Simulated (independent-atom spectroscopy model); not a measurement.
# Ba₂NaReO₆: photon attenuation

Material: Ba₂NaReO₆, density 6.79 g/cm³ (from a cell in the Crystallography Open Database). Computed as the mass-weighted sum of elemental attenuation coefficients from the Elam tables.

```
hν (keV)  μ/ρ (cm²/g)  half-value layer (mm)  photo (%)  coherent (%)  incoherent (%)
      10        122.2                0.00836       97.6           2.4             0.1
    13.2        106.5                0.00958       97.9           2.0             0.1
      20        36.09                 0.0283       96.0           3.7             0.3
   59.54        5.424                  0.188       92.8           5.1             2.1
     150       0.9243                   1.10       82.5           6.1            11.5
     200       0.4776                   2.14       72.3           7.0            20.7
     237       0.3359                   3.04       64.6           7.3            28.1
     511       0.1075                   9.49       27.5           5.3            67.2
   661.7      0.08445                   12.1       19.1           4.1            76.8
```
